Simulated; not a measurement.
Runs of the program on Pt12CSO. The cell holds a slab with vacuum, 15 atoms: a = 5.538 Å, b = 5.538 Å, c = 25.370 Å, α = 90.00°, β = 90.00°, γ = 120.00°.

```tsv
potentials or basis	cutoff (eV)	gap on the mesh (eV)	largest force (eV/Å)	work function (eV)
built-in PAW earlier set	930	none	5.50	6.67
built-in PAW	420	none	5.50	6.67
SPMS NC	1034	none	5.63	6.68
built-in PAW earlier set	900	none	(a)	6.67
JTH PAW	1380	none	5.42	6.68
```

Alike in all rows: task band structure; level PBE; no spin polarisation; cell COS (upright) over a top site of the (1 1 1) slab of Pt, cut from the database cell, not relaxed; k mesh 6 × 6 × 1; smearing fermi-dirac 0.05 eV.

Q: Fill in the values left out.

A: (a) 5.52.

Caveats: spin-orbit coupling is left out, which moves the levels of the heavy elements.

A k mesh can miss the band edges, and the runs leave out spin-orbit coupling on Pt.

A gap of «none» marks a metal or a gap under the smearing width.

The runs don't all hold the same shells in valence.

Cost: 5 timed runs behind this (PBE band structure; inputs of 15 atoms) took 3.8 to 8.1 min of wall time each (median 6.6 min), on 4 threads of Arm Neoverse V2. The hosts were shared, so the times are rough. The program was a development build.
